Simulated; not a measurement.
## How Ti₃AlC stores the work of compression

Method: DFT PBEsol, scalar-relativistic, plane waves, PAW. Settings: 420 eV cutoff, 8×8×8 k-mesh, Gaussian smearing of 0.10 eV, no spin polarisation.

Starting point, cell and atoms relaxed:

```yaml
crystal:
  lattice:
    - [4.14084, 0.00000, 0.00000]
    - [0.00000, 4.14084, 0.00000]
    - [0.00000, 0.00000, 4.14084]
  atoms:
    - { symbol: Ti, position: [0.50000, 0.50000, 0.00000] }
    - { symbol: Ti, position: [0.50000, 0.00000, 0.50000] }
    - { symbol: Ti, position: [0.00000, 0.50000, 0.50000] }
    - { symbol: Al, position: [0.00000, 0.00000, 0.00000] }
    - { symbol: C, position: [0.50000, 0.50000, 0.50000] }
```

Cell and atoms were relaxed at each target pressure within the start's symmetry (Pm-3m), at zero temperature; other phases can be more stable under pressure. H = E + PV with P the target; E is the free energy at the smearing used, whose derivative the pressure is, per atom and counted from zero pressure. The mesh named is that at zero pressure; some other pressures ran on another.

```csv
P (GPa),V (Å³/atom),E − E0 (meV),H − H0 (meV)
0,14.200,0.0,0.0
3,13.947,2.3,263.5
8,13.576,14.9,692.8
15,13.126,46.8,1275.7
30,12.347,154.2,2466.1
60,11.246,456.4,4668.0
```

Task: Thermodynamics gives dH/dP = V along a relaxed path. Integrate V over P by the trapezoid rule and compare with the computed enthalpies.

Result: With 1 eV/Å³ = 160.22 GPa, each step adds the mean volume times ΔP / 160.22:
```tsv
P (GPa)	∫V dP (meV)	H − H0 (meV)	difference (meV)
3	263.5	263.5	0.1
8	693.0	692.8	0.2
15	1276.3	1275.7	0.6
30	2468.7	2466.1	2.6
60	4677.6	4668.0	9.5
```

V(P) curves upward, so the trapezoid rule runs high; integrating a smooth curve through the same points puts that excess at about 9.5 meV at 60 GPa, against the 9.5 meV found.

Task: At 60 GPa, how much of the enthalpy change is stored energy and how much is the PV term?

Result: E rises by 456 meV/atom and PV is 60 × 11.246 / 160.22 = 4212 meV/atom, so PV makes 90 % of ΔH. So between rival structures at high pressure a small difference in volume can outweigh the difference in energy: 1 % of this volume is worth 42.1 meV/atom at this pressure.

Task: What bulk modulus do the lowest pressures give?

Result: From the pressures that the runs reached, -3.01 GPa (14.472 Å³) and 3.01 GPa (13.947 Å³), B = −ΔP/Δln V = 6.02 / 0.0370 = 163 GPa, a mean over that range.

Time and hardware: 7 of the runs behind this (inputs of 5 atoms) took 8.4 to 21 s of wall time each (median 14 s), on 1 to 2 threads of Arm Neoverse V2 or Intel Xeon Platinum 8375C (Ice Lake). For example: PBEsol cell relaxation, 8.4 s on 2 threads. Launch command of the longest: `dft run input.yaml --threads 1 --pin off --max-ram 2560MiB --backend cpu --events-out ev --progress --plain --runs-dir out`. The hosts were shared, and the program was a development build.
